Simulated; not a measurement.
# One structure, 3 elements: ZnO2, ZnS2, ZnSe2

Plane-wave DFT with scalar-relativistic PAW potentials, cutoff 500 eV, Γ-centred meshes chosen by cell and gap, Gaussian smearing with energies taken to zero width. Every cell was relaxed (cell and atoms) in a run of its own, within the symmetry of its start. Functional: r2SCAN.

All members share space group Pa-3 and the same sites; only the element on one set of sites changes (O, S, Se). Members needn't be the stable form of their composition. Energies over the elements, where given, are against the elements' standard states in the same functional (H₂, N₂, O₂ and halogens uncorrected, Hg as a solid). The first member:

Space group Pa-3 (No. 205). a = 4.873 Å, b = 4.873 Å, c = 4.873 Å, α = 90.00°, β = 90.00°, γ = 90.00°
```json
{"atom": "Zn", "site": "4a", "symmetry": ".-3.", "x": "0.5000", "y": "0.5000", "z": "0.0000"}
{"atom": "O", "site": "8c", "symmetry": ".3.", "x": "0.0877", "y": "0.9123", "z": "0.4123"}
```

| compound | V (Å³/atom) | a (Å) | gap on mesh (eV) | energy over elements (eV/atom) |
| --- | --- | --- | --- | --- |
| ZnO2 | 9.64 | 4.873 | 2.90 | -0.887 |
| ZnSe2 | 20.91 | 6.307 | 1.18 | -0.433 |

Task: Predict the member with S.

Result: V (Å³/atom) 17.55, a (Å) 5.949, gap on mesh (eV) 1.93, energy over elements (eV/atom) -0.510. Interpolating linearly in period between O and Se would give 15.27 Å³/atom (12.9 % too small) and a gap of 2.04 eV, with -0.660 eV/atom over the elements. Over the whole series the volume grows at each step down the group; the gap narrows; binding against the elements weakens. The p levels of the anion rise down the group and lift the valence band, the usual cause of such narrowing. Less electronegative, larger anions gain less from charge transfer and lattice energy, in line with the weaker binding.

Time and hardware: 6 timed runs behind this (inputs of 2 to 32 atoms) took 20 s to 1.7 min of wall time each (median 34 s), on 1 to 10 threads of various Arm Neoverse and Intel Xeon processors (where recorded). Launch command of the longest: `dft run input.yaml --threads 2 --pin off --max-ram 5120MiB --backend cpu --events-out ev --progress --plain --runs-dir out`. Some hosts were shared, and the program was a development build.
